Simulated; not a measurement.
YSb:

```
CELL_PARAMETERS angstrom
0.00000 3.09500 3.09500
3.09500 0.00000 3.09500
3.09500 3.09500 0.00000
ATOMIC_POSITIONS crystal
Sb 0.00000 0.00000 0.00000
Y 0.50000 0.50000 0.50000
```

| Quantity | Value |
| --- | --- |
| Program | unnamed code |
| Task | relaxation of cell and atoms |
| Functional | PBE |
| Dispersion | D3(BJ)-ATM |
| Potentials or basis | built-in PAW |
| Cutoff | 420 eV (not typed: the program's choice for these potentials) |
| k mesh | 8 × 8 × 8 |
| Occupations | fermi-dirac, width 0.05 eV |
| Spin | no spin polarisation |

At the start: volume 29.65 Å³/atom.

**Question.** Where does the relaxation end?

**Answer.** It ends after 5 steps and the volume is 28.86 Å³/atom (-2.7 %); space group Fm-3m (No. 225, to 0.05 Å).

The path:
```tsv
step	energy change (eV)	largest force (eV/Å)	volume (Å³)
1	0.0000	0.0000	59.29
2	-0.0034	0.0000	56.50
3	-0.0086	0.0000	57.76
4	-0.0086	0.0000	57.71
5	-0.0084	0.0000	57.71
```

Final structure:
```
Sb Y
1.0
     0.00000    3.06722    3.06722
     3.06722    0.00000    3.06722
     3.06722    3.06722    0.00000
Sb Y
1 1
Direct
  0.00000 0.00000 0.00000
  0.50000 0.50000 0.50000
```

Caveat: the plane-wave basis is chosen anew once the cell has moved, so the energies of steps on either side of that aren't comparable; pairwise dispersion overbinds metals, which lowers pressure and volume.

A run of the calculation behind this (2 atoms in its input) needed 5.3 s (wall time) on 2 threads of Arm Neoverse V1, with a peak memory of 0.35 GiB. The command was `dft run input.yaml --threads 2 --pin off --max-ram 5632MiB --backend cpu --events-out ev --progress --plain --runs-dir out`. The host was shared, so the time is rough. The program was a development build.
